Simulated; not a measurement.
# HgTe: a faulty run and its cure

The input below was meant for crystalline HgTe, with PBEsol, plane waves and PAW.

```yaml
crystal:
  lattice:
    - [4.6554375016, 0.0, 0.0]
    - [-2.3277187508, 4.0317271421, 0.0]
    - [0.0, 0.0, 10.42318864]
  atoms:
    - { symbol: Hg, position: [0.31614153, 0.31614153, 0.0] }
    - { symbol: Hg, position: [0.0, 0.68385847, 0.6666666667] }
    - { symbol: Hg, position: [0.68385847, 0.0, 0.3333333333] }
    - { symbol: Te, position: [0.48557095, 0.48557095, 0.5] }
    - { symbol: Te, position: [0.0, 0.51442905, 0.1666666667] }
    - { symbol: Te, position: [0.51442905, 0.0, 0.8333333333] }
basis:
  ecutwfc: 420
kpoints:
  mp_grid: { grid: [6, 6, 4] }
hamiltonian:
  xc: pbesol
scf:
  occupations: { method: gaussian, width: 0.02 }
  max_iter: 2
  convergence: { accept_max_iter: true }
  initial_density: { chi_scale: 0, normalization: atom }
output:
  forces: true
  stress: true
  eigenvalues: true
```

Command:

```bash
dft run input.yaml --threads 1 --pin off --max-ram 2560MiB --backend cpu --events-out ev --progress --plain --runs-dir out
```

Output, shortened (HF is the Harris–Foulkes energy, dr2 the density residual in eV):

```text
Warning: output.stress: scf.convergence.accept_max_iter lets an SCF close with its threshold on dr2 unmet. What such a close leaves in the stress no threshold then bounds, and a free energy that looks settled does not show it. To mend it, remove scf.convergence.accept_max_iter
Pseudopotential: Hg, paw, valence charge 20, recommended cutoff 420 eV (normal)
Pseudopotential: Te, paw, valence charge 16, recommended cutoff 420 eV (normal)
Crystal: 6 atoms, lattice volume = 195.638 Å³
Basis set: ecut = 420 eV, 3809 PW (Γ), exchange–correlation on 64×64×144 points (8 copies of the dense FFT grid, shifted against one another)
Bands: 65, of which v1, the nominal top of the filled ones, is band 54 counted from 1 (53 counted from 0)
Symmetry: 6 space group operations
Space group: P3121 (ITA 152), of the structure as read, at distance tolerance 5.8e-5 Å
k-points: 24 of 144 (time reversal used)
PAW frozen core: Hg, regenerated for the run's functional, and the local potential with it (the file was generated under x = pbe(κ = 0.804, μ = 0.2195), c = pbe(β = 0.0667))
PAW frozen core: Te, regenerated for the run's functional, and the local potential with it (the file was generated under x = pbe(κ = 0.804, μ = 0.2195), c = pbe(β = 0.0667))
Initial density: superposition of atomic densities
SCF iter   1: HF=-61709.896875 eV  Δρ=2.83e-2  dr2=2.66e0
SCF iter   2: F=-61708.941283 eV  HF=-61709.238904 eV  Δρ=1.23e-2  dr2=4.30e-1
stopped at the declared iteration budget: scf.max_iter = 2 spent with dr2 = 4.3e-1 eV against the standard gate 1.0e-7 eV (scf.convergence.accept_max_iter; the run is reported unconverged — every observable carries the unconverged density's error)
SCF 1 stopped at its iteration budget after 2 iterations (unconverged): F = -61708.941283 eV  dr2 = 4.30e-1
SCF stopped at the declared iteration budget after 2 iterations (unconverged)
Free energy (F): -61708.941283 eV
E sigma→0 (E₀):  -61708.941283 eV
Fermi energy:    9.182156 eV
--- Forces (eV/Å), atoms counted from 1 ---
  atom   1  Hg    -0.00114318    -0.00198005     0.00000000
  atom   2  Hg    -0.00114318     0.00198005    -0.00000000
  atom   3  Hg     0.00228637    -0.00000000     0.00000000
  atom   4  Te     0.03659038     0.06337640    -0.00000000
  atom   5  Te     0.03659038    -0.06337640     0.00000000
  atom   6  Te    -0.07318076     0.00000000     0.00000000
--- Stress (GPa, compression-positive) ---
       -1.532952      -0.000000      -0.000000
       -0.000000      -1.532952       0.000000
       -0.000000       0.000000      -1.862893
  P = ⅓ Tr σ = -1.6429 GPa (-16.429 kbar)
```

Question: Name the fault and the cure.

Answer: The fault is an unconverged density accepted at the iteration limit. The numbers come from a density that isn't self-consistent. The cure is a higher limit and no acceptance.

Fix (which also takes the starting density of the reference run):

```diff
 scf:
-  max_iter: 2
-  convergence: { accept_max_iter: true }
-  initial_density: { chi_scale: 0, normalization: atom }
```

Result of the mended run: a pressure of -1.70 GPa, a gap on the mesh of 0.61 eV.

Time of the mended run: 34 s on 1 thread of Intel(R) Xeon(R) Platinum 8259CL CPU @ 2.50GHz (Skylake/Cascade Lake) (shared host), peak memory 0.57 GiB.

This form isn't the usual stable structure of the compound.